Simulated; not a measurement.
# NbC: a sweep of the PAW cutoff

An exercise on one series of results from a longer session: the logs are not shown, and one member is left open.

Computed with an electronic-structure code (DFT, PBE, PAW with the program's default frozen-core files, scalar-relativistic, unless a step's input says otherwise).

## Starting point

It takes space group Fm-3m (No. 225, cubic). The conventional cell has a = 4.400 Å, b = 4.400 Å, c = 4.400 Å, α = 90.00°, β = 90.00°, γ = 90.00°. Nb (site symmetry m-3m) is surrounded by 6 C at 2.20 Å. C (site symmetry m-3m) has 6 Nb at 2.20 Å as nearest neighbours.

Structure file:

```
Nb C
1.0
     0.00000    2.20000    2.20000
     2.20000    0.00000    2.20000
     2.20000    2.20000    0.00000
Nb C
1 1
Direct
  0.00000 0.00000 0.00000
  0.50000 0.50000 0.50000
```

The geometry is a database entry used as it stands. It may stem from high pressure or temperature, or be incomplete, so it serves as a test cell.

Atoms are numbered in the order of the input: Nb1, C2.

The first run:

Contents of input.yaml:

```yaml
crystal:
  lattice:
    - [0.0, 2.2, 2.2]
    - [2.2, 0.0, 2.2]
    - [2.2, 2.2, 0.0]
  atoms:
    - { symbol: Nb, position: [0.0, 0.0, 0.0] }
    - { symbol: C, position: [0.5, 0.5, 0.5] }
kpoints:
  mp_grid: { grid: [14, 14, 14] }
scf:
  occupations: { method: fermi_dirac, width: 0.08 }
hamiltonian:
  xc: pbe
  pseudopotentials: { kind: paw }
output:
  forces: true
  stress: true
  eigenvalues: true
  efg: { contact_densities: true }
basis:
  ecutwfc: 200
```

Among the steps run: With PAW files, cutoff 200 eV; With PAW files, cutoff 250 eV; With PAW files, cutoff 350 eV; With PAW files, cutoff 500 eV; With PAW files, cutoff 600 eV.

One of the session's tables, all rows but one given; the rest of the session is left out.

It belongs to the step «The sweep in one table». 

```
cutoff (eV)  pressure (GPa)
        200           17.66
        250               ?
        350           19.67
        500           19.47
        600           19.46
```

Estimate the missing values for cutoff (eV) = 250.

Worked estimate for «pressure (GPa)». A straight line through the neighbours (200, 17.66) and (350, 19.67) gives 17.66 + (19.67 − 17.66) × (250 − 200) / (350 − 200) = 18.33; a parabola fitted to 3 rows on both sides gives 18.58.

As computed: pressure (GPa): 16.88. In «pressure (GPa)» the line misses by +1.45 and the parabola by +1.70. Between these rows the values bend or scatter more than so simple an estimate can follow.

Energies are those extrapolated to zero smearing.

Limits of these values: Warnings in the runs' records: gradients without spin orbit, cutoff below recommended.

Timing: 5 timed runs behind this (inputs of 2 atoms) needed 2.3 to 4.2 s of wall time each (median 2.6 s), on one thread (processor not recorded). The program was a development build.
